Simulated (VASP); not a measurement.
Set up this calculation in VASP 6.6.1, as the native input.

```
Task                   : band structure
Functional             : PBE
Potentials or basis    : VASP PAW PBE potentials, release 64 (Ba_sv, O)
Cutoff                 : 520 eV
k mesh                 : 10 × 10 × 10
Occupations            : fermi-dirac, width 0.05 eV
Spin                   : no spin polarisation
Further INCAR settings : ALGO = Normal; EDIFF = 1e-06
```

Crystal: BaO2.

```
Ba O
1.0
    -1.90080    1.90080    3.38930
     1.90080   -1.90080    3.38930
     1.90080    1.90080   -3.38930
Ba O
1 2
Direct
  0.00000 0.00000 0.00000
  0.60930 0.60930 0.00000
  0.39070 0.39070 0.00000
```

These files were run (other wordings do the same):

POSCAR

```
BaO2
1.0
   -1.9008000000      1.9008000000      3.3893000000
    1.9008000000     -1.9008000000      3.3893000000
    1.9008000000      1.9008000000     -3.3893000000
Ba O
1 2
Direct
    0.0000000000      0.0000000000      0.0000000000
    0.6093000000      0.6093000000      0.0000000000
    0.3907000000      0.3907000000      0.0000000000
```

INCAR.step1

```
ALGO = Normal
EDIFF = 1E-6
ENCUT = 520
GGA = PE
ISIF = 2
ISMEAR = -1
LASPH = True
LCHARG = True
LREAL = False
LWAVE = False
NELM = 80
PREC = Accurate
SIGMA = 0.05
```

KPOINTS.step1

```
k-points
0
Gamma
  10 10 10
```

INCAR.step2

```
ALGO = Normal
EDIFF = 1E-6
ENCUT = 520
GGA = PE
ICHARG = 11
ISIF = 2
ISMEAR = 0
LASPH = True
LCHARG = False
LREAL = False
LWAVE = False
NELM = 80
PREC = Accurate
SIGMA = 0.05
```

KPOINTS.step2

```
path GXYSGZS1NPY1Z,XP
20
line-mode
reciprocal
 0.0000000000  0.0000000000  0.0000000000  G
 0.0000000000  0.0000000000  0.5000000000  X

 0.0000000000  0.0000000000  0.5000000000  X
-0.1572616499  0.1572616499  0.5000000000  Y

-0.1572616499  0.1572616499  0.5000000000  Y
-0.3286308249  0.3286308249  0.3286308249  S

-0.3286308249  0.3286308249  0.3286308249  S
 0.0000000000  0.0000000000  0.0000000000  G

 0.0000000000  0.0000000000  0.0000000000  G
 0.5000000000  0.5000000000 -0.5000000000  Z

 0.5000000000  0.5000000000 -0.5000000000  Z
 0.3286308249  0.6713691751 -0.3286308249  S1

 0.3286308249  0.6713691751 -0.3286308249  S1
 0.0000000000  0.5000000000  0.0000000000  N

 0.0000000000  0.5000000000  0.0000000000  N
 0.2500000000  0.2500000000  0.2500000000  P

 0.2500000000  0.2500000000  0.2500000000  P
 0.5000000000  0.5000000000 -0.1572616499  Y1

 0.5000000000  0.5000000000 -0.1572616499  Y1
 0.5000000000  0.5000000000 -0.5000000000  Z

 0.0000000000  0.0000000000  0.5000000000  X
 0.2500000000  0.2500000000  0.2500000000  P
```

Potentials or basis: VASP PAW PBE potentials, release 64 (Ba_sv, O).

Command:

```console
$ cat potpaw_PBE.64/Ba_sv/POTCAR potpaw_PBE.64/O/POTCAR > POTCAR
$ cp INCAR.step1 INCAR
$ cp KPOINTS.step1 KPOINTS
$ mpirun -np 1 vasp_std > vasp.out
$ cp INCAR.step2 INCAR
$ cp KPOINTS.step2 KPOINTS
$ mpirun -np 1 vasp_std > vasp.out
```

Results of the run:

| Quantity | Value |
| --- | --- |
| Band gap on the k mesh | 2.16 eV, direct |
| Band gap along the path | 2.16 eV, direct |

Caveat: the log is that of the step along the path at fixed density, whose energy, stress, charges and moments have no meaning; spin-orbit coupling is left out, which moves the levels of the heavy elements.

Run time: 2.5 min on 1 thread of Intel(R) Xeon(R) Platinum 8259CL CPU @ 2.50GHz (Skylake/Cascade Lake), with other jobs on the host, peak memory 0.29 GiB.
